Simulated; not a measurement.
# Lattice dynamics at Γ of CsO3I (R3m)

Perturbation theory with PBEsol on the PBEsol cell, ground state and force constants on a 4×4×4 mesh. No spin polarisation; the structure comes from an open crystallographic database, the properties from the calculation.

The symmetry is R3m (No. 160, trigonal); a = 6.521 Å, c = 8.021 Å in the conventional setting, 19.69 Å³ an atom. Cs is surrounded by 12 O at 3.17–3.42 Å; I is surrounded by 3 O at 1.83 Å; O is surrounded by 1 I at 1.83 Å and 4 Cs at 3.17–3.42 Å.

```
Cs I O
1.0
     3.26027    1.88232    2.67371
    -3.26027    1.88232    2.67371
     0.00000   -3.76464    2.67371
Cs I O
1 1 3
Direct
  0.30561 0.30561 0.30561
  0.78767 0.78767 0.78767
  0.82456 0.39480 0.82456
  0.82456 0.82456 0.39480
  0.39480 0.82456 0.82456
```

Optical modes without the longitudinal term:
```json
{"ω (cm⁻¹)": "78", "degeneracy": "1", "IR intensity, summed over the level ((D/Å)²/amu)": "0.53"}
{"ω (cm⁻¹)": "80", "degeneracy": "2", "IR intensity, summed over the level ((D/Å)²/amu)": "1.19"}
{"ω (cm⁻¹)": "131", "degeneracy": "1", "IR intensity, summed over the level ((D/Å)²/amu)": "0.00"}
{"ω (cm⁻¹)": "158", "degeneracy": "2", "IR intensity, summed over the level ((D/Å)²/amu)": "1.52"}
{"ω (cm⁻¹)": "283", "degeneracy": "2", "IR intensity, summed over the level ((D/Å)²/amu)": "3.16"}
{"ω (cm⁻¹)": "320", "degeneracy": "1", "IR intensity, summed over the level ((D/Å)²/amu)": "4.31"}
{"ω (cm⁻¹)": "698", "degeneracy": "2", "IR intensity, summed over the level ((D/Å)²/amu)": "37.68"}
{"ω (cm⁻¹)": "728", "degeneracy": "1", "IR intensity, summed over the level ((D/Å)²/amu)": "4.57"}
```

The zone-centre optical frequencies run from 78 to 728 cm⁻¹, none imaginary (the rest of the zone wasn't tested). With the long-range field the highest mode reaches 772 cm⁻¹. The program warns that the force constants, and all that is formed from them, aren't settled on this k mesh. Of the real levels 7 are infrared active, the strongest at 698 cm⁻¹.

ε∞: 3.86 along x and y, 3.35 along z. With the ions relaxed, ε⁰ is 7.8 along x and y, 6.3 along z. Born charges, averaged over directions: Cs +1.38, I +3.51, O -1.63 e. The program notes that the ground state's band table doesn't vouch for all the bands that the response reads.

For comparison, on the r2SCAN cell the mean ε∞ is 3.19 with r2SCAN (ground state on 4×4×4; least gap 3.50 eV), 3.35 with PBE (ground state on 4×4×4; least gap 3.16 eV).

No spin-orbit coupling is included; it can move band edges with weight on the heavy atoms by tenths of an eV.
